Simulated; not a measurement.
## Run, RbVBr3

input.yaml

```yaml
crystal:
  lattice:
    - [7.499302, 0.0, 0.0]
    - [-3.749651, 6.49459, 0.0]
    - [0.0, 0.0, 6.3574]
  atoms:
    - { symbol: V, position: [0.0, 0.0, 0.0] }
    - { symbol: V, position: [0.0, 0.0, 0.5] }
    - { symbol: Rb, position: [0.3333, 0.6667, 0.75] }
    - { symbol: Rb, position: [0.6666, 0.3333, 0.25] }
    - { symbol: Br, position: [0.1666, 0.3332, 0.25] }
    - { symbol: Br, position: [0.8334, 0.1666, 0.75] }
    - { symbol: Br, position: [0.6668, 0.8334, 0.25] }
    - { symbol: Br, position: [0.8334, 0.6668, 0.75] }
    - { symbol: Br, position: [0.1666, 0.8334, 0.25] }
    - { symbol: Br, position: [0.3332, 0.1666, 0.75] }
  symmetry: { tolerance: 0.0003 }
kpoints:
  mp_grid: { grid: [5, 5, 6], shift: [0, 0, 0] }
  band_path:
    path:
      - [0.0, 0.0, 0.0]
      - [0.49999989, 1.5e-07, 0.0]
      - [0.33333326, 0.33333356, 0.0]
      - [0.0, 0.0, 0.0]
      - [0.0, 0.0, 0.5]
      - [0.49999989, 1.5e-07, 0.5]
      - [0.33333326, 0.33333356, 0.5]
      - [0.0, 0.0, 0.5]
      - [0.49999989, 1.5e-07, 0.5]
      - [0.49999989, 1.5e-07, 0.0]
      - [0.33333326, 0.33333356, 0.5]
    npoints: 6
magnetization:
  spin_polarized: false
scf:
  occupations: { method: fermi_dirac }
  lower_state_search: "off"
  max_iter: 200
hamiltonian:
  pseudopotentials: { kind: paw }
  xc: pbe
basis:
  ecutwfc: 420
  fft_grid_basis: typed
output:
  forces: true
  stress: true
  eigenvalues: true
  bader: true
  populations: true
  elf: true
  write_potential: true
  volumetric_format: npy
  dos:
    e_range: [-12, 8]
    de: 0.05
    projected: { site_lists: { Br: [Br], Rb: [Rb], V: [V] } }
checkpoint:
  read: saved_state
```

The saved state is an earlier solution for the same cell, perhaps on another mesh. 

Excerpt of what it printed:

```
Warning: the atoms were moved onto the symmetric positions of the space group found under crystal.symmetry.tolerance 3.0e-4 (fractional; no operation is sought that the atoms, as they stand in a round, miss by more than twice it, and no atom is moved by as much as it), and the run uses the moved positions.
Pseudopotentials: kind: paw
Pseudopotential: V, paw, valence charge 13, recommended cutoff 420 eV (normal), V.paw
Pseudopotential: Rb, paw, valence charge 9, recommended cutoff 420 eV (normal), Rb.paw
Pseudopotential: Br, paw, valence charge 7, recommended cutoff 420 eV (normal), Br.paw
Functional definition: PBE
  exchange = pbe_x(kappa = kappa, mu = beta*pi^2/3)
  correlation = pbe_c(beta = beta)
Crystal: 10 atoms, lattice volume = 309.636 Å³
Basis set: ecut = 420 eV, 6093 PW (Γ), exchange–correlation on 108×108×90 points (8 copies of the dense FFT grid, shifted against one another)
Bands: 53, of which v1, the nominal top of the filled ones, is band 43 counted from 1 (42 counted from 0)
Symmetry: 24 space group operations
Space group: P63/mmc (ITA 194), of the structure as read, at distance tolerance 2.0e-3 Å
k-points: 20 of 150
Initial density: read from a saved state, or passed on in memory by an earlier SCF of this step, an earlier step, the calling program or the single point that the run made first
Functional: x = pbe(κ = 0.804, μ = 0.2195), c = pbe(β = 0.0667)
Free energy (F): -29068.5663 eV
Harris-Foulkes:  -29068.5663 eV  (|F-HF|=1.15e-8)
Internal energy: -29067.9895 eV  (E = F + TS)
E sigma→0 (E₀):  -29068.2779 eV
Entropy (-TS):   -0.5768 eV (-57.680 meV/atom)
Fermi energy:    6.0745 eV
--- Per-component energies (eV) ---
  E_band       = -813.6995
  E_kinetic    = 1848.9741
  E_local      = -6637.2739  (includes V_loc(G=0)·N_el)
  E_nonlocal   = 684.8674
  E_hartree    = 2526.6395
  E_xc         = -2103.5365
  E_vxc        = -1218.5742  (∫ρ·V_xc dr)
  E_paw        = -20945.4909  (= ΣΔE_a)
  E_vpaw       = -544.9549  (= ΣTr[D̂ρ^β])
  E_aug_tail   = 0.0006  (compensation charges beyond the density's cutoff)
  E_ewald      = -4442.1699
  E_smearing   = -0.5768  (= −TS)
--- Forces (eV/Å), atoms counted from 1 ---
  atom   1  V      0.0000     0.0000     0.0000
  atom   2  V      0.0000     0.0000     0.0000
  atom   3  Rb     0.0000     0.0000     0.0000
  atom   4  Rb     0.0000     0.0000     0.0000
  atom   5  Br     0.0000    -0.6454     0.0000
  atom   6  Br     0.5589    -0.3227     0.0000
  atom   7  Br     0.5589     0.3227     0.0000
  atom   8  Br     0.0000     0.6454     0.0000
  atom   9  Br    -0.5589     0.3227     0.0000
  atom  10  Br    -0.5589    -0.3227     0.0000
--- Stress (GPa, compression-positive) ---
       -1.4119       0.0000       0.0000
        0.0000      -1.4119       0.0000
        0.0000       0.0000      -3.7502
  P = ⅓ Tr σ = -2.1913 GPa (-21.913 kbar)
```

Origin: a database entry at a rescaled volume. Caveats: no spin polarisation, so a magnetic state may lie lower.

Cost: the run behind this (10 atoms in its input) took 1.7 min on one thread (processor not recorded). The program was a development build.
